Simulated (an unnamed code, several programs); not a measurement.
Cs2O2 (Immm) from a database structure, relaxed with r2SCAN in the unnamed code (plane waves, PAW): it is orthorhombic, Immm (No. 71); conventional cell a = 4.316 Å, b = 6.456 Å, c = 7.548 Å, 26.29 Å³ an atom. Cs has 6 O at 2.94–3.13 Å; O has 1 O at 1.50 Å and 6 Cs at 2.94–3.13 Å. The cell was then scaled with its shape and fractional coordinates held, which makes it stiffer than a relaxed compression. (Simulation; spin polarisation is off.)

```
V (Å³/atom)  E (meV/atom)
     24.712         11.62
     25.501          2.75
     26.289          0.00
     27.867          9.15
```

(1) Pass a cubic E = c₀ + c₁u + c₂u² + c₃u³, with u = V − 26.092 Å³, through these points.

(2) Where is the minimum, and what bulk modulus follows?

(3) Predict the energy and the pressure at the withheld volume, 27.078 Å³.

Answers

(1) c₀ = 0.17, c₁ = -1.687, c₂ = 4.359, c₃ = -0.3138 (meV and Å³).

(2) dE/du = 0 at u = +0.198, so V₀ = 26.29 Å³. B = V₀ d²E/dV² = 26.29 × (2c₂ + 6c₃u) = 26.29 × 8.346 = 219 meV/Å³, and 1 meV/Å³ is 0.16022 GPa: 35 GPa. A third-order Birch-Murnaghan fit to all five points gives 26.29 Å³ and 35 GPa.

(3) With u = +0.986: E ≈ 2.44 meV and P = −dE/dV ≈ -0.96 GPa. The run gives 2.41 meV and, from its stress, -0.95 GPa.

Time and hardware: 5 of the runs behind this (r2SCAN single point; inputs of 4 atoms) took 7.7 to 9.3 s of wall time each (median 7.9 s), on 2 threads of Arm Neoverse V1. Launch command: `dft run input.yaml --threads 2 --pin off --max-ram 2764MiB --backend cpu --events-out ev --progress --plain --runs-dir out`. The hosts were shared, and the unnamed code was a development build.
